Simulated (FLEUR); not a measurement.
# TaO2 (P4_2/mnm) in FLEUR: notebook

One crystal, TaO2, is run at these levels: PBE; tasks: equation of state.

All numbers are computed with FLEUR MaX-R8.1 (later development tree); they aren't measurements. Logs are shortened: lines on timing, memory, paths and dates and some standing lists are left out, and cuts for length are marked.

## 1. The crystal as given

The structure is tetragonal, space group P4_2/mnm (No. 136). Conventional cell: a = 5.007 Å, b = 5.007 Å, c = 2.876 Å, α = 90.00°, β = 90.00°, γ = 90.00°. Around Ta (site symmetry mmm) lie 6 O at 2.02 to 2.09 Å. O (site symmetry m2m) has 3 Ta at 2.02 to 2.09 Å as nearest neighbours.

The cell comes from a database or a generator and needn't be the stable form of this composition.

## 2. Equation of state, PBE, 11.30 Å³/atom (volume scaled by 0.94)

inp.xml

```xml
<?xml version="1.0" encoding="UTF-8" standalone="no"?>
<fleurInput fleurInputVersion="0.39">
   <comment>
      TaO2                                                                                                
   </comment>
   <calculationSetup>
      <cutoffs Kmax="5.5" Gmax="17.0" GmaxXC="17.0" numbands="0"/>
      <scfLoop itmax="60" minDistance="0.00001" maxIterBroyd="15" imix="Anderson" alpha="0.05" precondParam="0.0" spinf="2.0" sdNocoIR="T"/>
      <coreElectrons ctail="T" frcor="F" kcrel="0" coretail_lmax="0"/>
      <xcFunctional name="pbe" relativisticCorrections="F"/>
      <magnetism jspins="1"/>
      <soc l_soc="F" theta="0.0" phi="0.0" spav="F"/>
      <expertModes spex="0" secvar="F"/>
      <geometryOptimization l_f="F" forcealpha="1.0" forcemix="BFGS" epsdisp="0.0005" epsforce="0.0002"/>
      <ldaU l_linMix="F" mixParam="0.05" spinf="1.0"/>
   </calculationSetup>
   <cell>
      <bzIntegration valenceElectrons="78.0" mode="hist" fermiSmearingEnergy="0.00183747">
         <kPointListSelection listName="default-1"/>
         <!-- k-points included here -->
         <xi:include xmlns:xi="http://www.w3.org/2001/XInclude" href="kpts.xml"> </xi:include>
      </bzIntegration>
      <!-- symmetry operations included here -->
      <xi:include xmlns:xi="http://www.w3.org/2001/XInclude" href="sym.xml"> </xi:include>
      <bulkLattice scale="0.9795861087">
         <bravaisMatrix>
            <row-1>    9.4621346058863907     0.0000000000000000     0.0000000000000000</row-1>
            <row-2>    0.0000000000000000     9.4621346058863907     0.0000000000000000</row-2>
            <row-3>    0.0000000000000000     0.0000000000000000     5.4350431966881843</row-3>
         </bravaisMatrix>
      </bulkLattice>
   </cell>
   <atomSpecies>
[... 13 lines left out ...]
         <lo type="SCLO" l="3" n="4" eDeriv="2"/>
      </species>
      <species name="Oxygen (O)" element="O" atomicNumber="8">
         <mtSphere radius="1.31" gridPoints="447" logIncrement="0.023"/>
         <atomicCutoffs lmax="8" lnonsphr="6"/>
         <electronConfig flipSpins="F">
            <coreConfig>(1s1/2)</coreConfig>
            <valenceConfig>(2s1/2) (2p1/2) (2p3/2)</valenceConfig>
            <stateOccupation state="(2p1/2)" spinUp="0.666667" spinDown="0.666667"/>
            <stateOccupation state="(2p3/2)" spinUp="1.333333" spinDown="1.333333"/>
         </electronConfig>
         <energyParameters s="2" p="2" d="3" f="4"/>
         <lo type="SCLO" l="0" n="2" eDeriv="2"/>
         <lo type="SCLO" l="1" n="2" eDeriv="2"/>
         <lo type="SCLO" l="2" n="3" eDeriv="2"/>
      </species>
   </atomSpecies>
   <atomGroups>
      <atomGroup species="Tantalum (Ta)">
         <relPos label="                   1">1.000/2.000 1.000/2.000 .0000000000</relPos>
         <relPos label="                   2">.0000000000 .0000000000 1.000/2.000</relPos>
         <force calculate="T" relaxXYZ="TTT"/>
      </atomGroup>
      <atomGroup species="Oxygen (O)">
         <relPos label="                   3">-.2147240000 -.2147240000 .0000000000</relPos>
         <relPos label="                   4">.2147240000 .2147240000 .0000000000</relPos>
         <relPos label="                   5">.2852760000 -.2852760000 1.000/2.000</relPos>
         <relPos label="                   6">-.2852760000 .2852760000 1.000/2.000</relPos>
         <force calculate="T" relaxXYZ="TTT"/>
      </atomGroup>
   </atomGroups>
   <output dos="F" band="F" slice="F">
      <checks vchk="F" cdinf="F"/>
      <bandDOS minEnergy="-.5*Htr" maxEnergy="0.5*Htr" sigma="0.015" storeEVData="T"/>
      <vacuumDOS vacdos="F" integ="F" star="F" nstars="0" locx1="0.0" locy1="0.0" locx2="0.0" locy2="0.0" nstm="0" tworkf="0.0"/>
      <unfoldingBand unfoldBand="F" supercellX="1" supercellY="1" supercellZ="1"/>
      <plotting iplot="0" polar="F">
         <plot TwoD="T" vec1="  1.0  0.0  0.0" vec2="  0.0  1.0  0.0" vec3="  0.0  0.0  1.0" zero="  0.0  0.0  0.0" file="plot"/>
      </plotting>
      <chargeDensitySlicing numkpt="0" minEigenval="0.0" maxEigenval="0.0" nnne="0" pallst="F"/>
      <specialOutput eonly="F"/>
      <moessbauerParams electricFieldGradient="T" isomerShift="T" coreHyperfine="T" valenceHyperfine="T"/>
      <magneticCircularDichroism mcd="F" energyLo="-10.0" energyUp="0.0"/>
   </output>
  <!-- We include the file relax.xml here to enable relaxations (see documentation) -->
  <xi:include xmlns:xi="http://www.w3.org/2001/XInclude" href="relax.xml"> <xi:fallback/> </xi:include>
</fleurInput>
```

Potentials or basis: all-electron, FLAPW.

Run with:

```bash
inpgen -f crystal.txt -profile fastHighL
# inp.xml edited to the form shown
fleur_MPI
```

What it wrote:

```text
Welcome to FLEUR        (www.flapw.de)
      MaX-Release 8.1          (www.max-centre.eu)

 ========== k-point set info ==========
 Selected k-point list: default-1
 k-point list type: mesh
 6 x 6 x 9
 Number of k points: 50

 ------------Calculation Setup---------------------------
 Number of MPI-tasks      :            1
 Number of PE/node        :            1
 Number of OMP-threads    :            1
 Most efficient MPI parallelization for:
           1           2           5          10          25          50
 Additional eigenvalue parallelization possible
 Number of basis functions:         1477
 Approximate size of matrices (H+S) per k-point:         0.033 GB
 --------------------------------------------------------
 Iteration:     1   Distance:      31.09116547 me/bohr^3
 Iteration:     2   Distance:      26.38362268 me/bohr^3
 Iteration:     3   Distance:       8.87700272 me/bohr^3
 Iteration:     4   Distance:       9.23686732 me/bohr^3
 Iteration:     5   Distance:       4.09873564 me/bohr^3
 Iteration:     6   Distance:       0.84197647 me/bohr^3
 Iteration:     7   Distance:       0.45335120 me/bohr^3
 Iteration:     8   Distance:       0.09252717 me/bohr^3
 Iteration:     9   Distance:       0.08741600 me/bohr^3
 Iteration:    10   Distance:       0.01607273 me/bohr^3
 Iteration:    11   Distance:       0.01878972 me/bohr^3
 Iteration:    12   Distance:       0.00226285 me/bohr^3
 Iteration:    13   Distance:       0.00108749 me/bohr^3
 Iteration:    14   Distance:       0.00088150 me/bohr^3
 Iteration:    15   Distance:       0.00004923 me/bohr^3
 Iteration:    16   Distance:       0.00004591 me/bohr^3
 Iteration:    17   Distance:       0.00002393 me/bohr^3
 Iteration:    18   Distance:       0.00000844 me/bohr^3

 ********************************************************************
 Run finished successfully
 Stop message:
   all done
 ********************************************************************
```

It took 14 min on 1 thread of Arm Neoverse V1, shared host; peak memory 0.16 GiB.

What came out:

```
Free energy                                           : -858615.3673 eV
Band gap on the k mesh                                : none (metal or under the smearing width)
Valence electrons inside the program's atomic spheres : Ta 23.60; O 4.22 (radii Ta 2.12, O 1.31 bohr)
```

## 3. Equation of state, PBE, 11.54 Å³/atom (volume scaled by 0.96)

Changes to inp.xml since step 2:

```diff
@@ -24,3 +24,3 @@
       <xi:include xmlns:xi="http://www.w3.org/2001/XInclude" href="sym.xml"> </xi:include>
-      <bulkLattice scale="0.9795861087">
+      <bulkLattice scale="0.9864848297">
          <bravaisMatrix>
```

Potentials or basis: all-electron, FLAPW.

Run with:

```bash
inpgen -f crystal.txt -profile fastHighL
# inp.xml edited to the form shown
fleur_MPI
```

It took 16 min on 1 thread of Arm Neoverse V1, shared host; peak memory 0.17 GiB.

Results (log left out):

```
Free energy                                           : -858615.4879 eV
Band gap on the k mesh                                : none (metal or under the smearing width)
Valence electrons inside the program's atomic spheres : Ta 23.57; O 4.21 (radii Ta 2.12, O 1.31 bohr)
```

## 4. Equation of state, PBE, 11.78 Å³/atom (volume scaled by 0.98)

Changes to inp.xml since step 3:

```diff
@@ -24,3 +24,3 @@
       <xi:include xmlns:xi="http://www.w3.org/2001/XInclude" href="sym.xml"> </xi:include>
-      <bulkLattice scale="0.9864848297">
+      <bulkLattice scale="0.9932883884">
          <bravaisMatrix>
```

Run with:

```bash
inpgen -f crystal.txt -profile fastHighL
# inp.xml edited to the form shown
fleur_MPI
```

It took 17 min on 1 thread of Arm Neoverse V1, shared host; peak memory 0.17 GiB.

Results (log left out):

```yaml
Free_energy: -858615.5523 eV
Band_gap_on_the_k_mesh: none (metal or under the smearing width)
Valence_electrons_inside_the_program's_atomic_spheres: Ta 23.54; O 4.20 (radii Ta 2.12, O 1.31 bohr)
```

## 5. Equation of state, PBE, 12.02 Å³/atom

Changes to inp.xml since step 4:

```diff
@@ -24,3 +24,3 @@
       <xi:include xmlns:xi="http://www.w3.org/2001/XInclude" href="sym.xml"> </xi:include>
-      <bulkLattice scale="0.9932883884">
+      <bulkLattice scale="1.0000000000">
          <bravaisMatrix>
```

Run with:

```bash
inpgen -f crystal.txt -profile fastHighL
# inp.xml edited to the form shown
fleur_MPI
```

Wall time 17 min (1 thread of Arm Neoverse V1, shared host); peak memory 0.18 GiB.

The run converged. Its results:

* Free energy: -858615.5666 eV
* Band gap on the k mesh: none (metal or under the smearing width)
* Valence electrons inside the program's atomic spheres: Ta 23.51; O 4.19 (radii Ta 2.12, O 1.31 bohr)

## 6. Equation of state, PBE, 12.26 Å³/atom (volume scaled by 1.02)

Changes to inp.xml since step 5:

```diff
@@ -24,3 +24,3 @@
       <xi:include xmlns:xi="http://www.w3.org/2001/XInclude" href="sym.xml"> </xi:include>
-      <bulkLattice scale="1.0000000000">
+      <bulkLattice scale="1.0066227096">
          <bravaisMatrix>
```

Potentials or basis: all-electron, FLAPW.

Run with:

```bash
inpgen -f crystal.txt -profile fastHighL
# inp.xml edited to the form shown
fleur_MPI
```

It took 18 min on 1 thread of Arm Neoverse V1, shared host; peak memory 0.18 GiB.

Results (log left out):

| Quantity | Value |
| --- | --- |
| Free energy | -858615.5355 eV |
| Band gap on the k mesh | none (metal or under the smearing width) |
| Valence electrons inside the program's atomic spheres | Ta 23.49; O 4.18 (radii Ta 2.12, O 1.31 bohr) |

## 7. Equation of state, PBE, 12.50 Å³/atom (volume scaled by 1.04)

Changes to inp.xml since step 6:

```diff
@@ -24,3 +24,3 @@
       <xi:include xmlns:xi="http://www.w3.org/2001/XInclude" href="sym.xml"> </xi:include>
-      <bulkLattice scale="1.0066227096">
+      <bulkLattice scale="1.0131594038">
          <bravaisMatrix>
```

Run with:

```bash
inpgen -f crystal.txt -profile fastHighL
# inp.xml edited to the form shown
fleur_MPI
```

Run time: 19 min. Hardware: 1 thread of Arm Neoverse V1, shared host; peak memory 0.18 GiB.

It converged, with:

```
Free energy                                           : -858615.4647 eV
Band gap on the k mesh                                : none (metal or under the smearing width)
Valence electrons inside the program's atomic spheres : Ta 23.47; O 4.17 (radii Ta 2.12, O 1.31 bohr)
```

## 8. Equation of state, PBE, 12.74 Å³/atom (volume scaled by 1.06)

Changes to inp.xml since step 7:

```diff
@@ -24,3 +24,3 @@
       <xi:include xmlns:xi="http://www.w3.org/2001/XInclude" href="sym.xml"> </xi:include>
-      <bulkLattice scale="1.0131594038">
+      <bulkLattice scale="1.0196128224">
          <bravaisMatrix>
```

Run with:

```bash
inpgen -f crystal.txt -profile fastHighL
# inp.xml edited to the form shown
fleur_MPI
```

Run time: 20 min. Hardware: 1 thread of Arm Neoverse V1, shared host; peak memory 0.18 GiB.

It converged, with:

* Free energy: -858615.3565 eV
* Band gap on the k mesh: none (metal or under the smearing width)
* Valence electrons inside the program's atomic spheres: Ta 23.44; O 4.16 (radii Ta 2.12, O 1.31 bohr)

## 9. Equation of state, PBE

Potentials or basis: all-electron, FLAPW.

No new run: the results of the series are fitted here.

What came out:

```yaml
Equilibrium_volume: 11.97 Å³/atom
Bulk_modulus_at_fixed_shape_and_positions: 255 GPa
Pressure_derivative_of_the_bulk_modulus: 4.3
```

Energy against volume, from the lowest point:
```tsv
volume (Å³/atom)	energy (meV/atom)
11.297	33.21
11.537	13.11
11.778	2.38
12.018	0.00
12.258	5.19
12.499	16.98
12.739	35.02
```

Caveat: the cell was scaled at fixed shape and fractional positions, which overstates the stiffness of a crystal with free parameters, most of all of layers and chains. Spin-orbit coupling is left out, which matters for the levels of Ta.
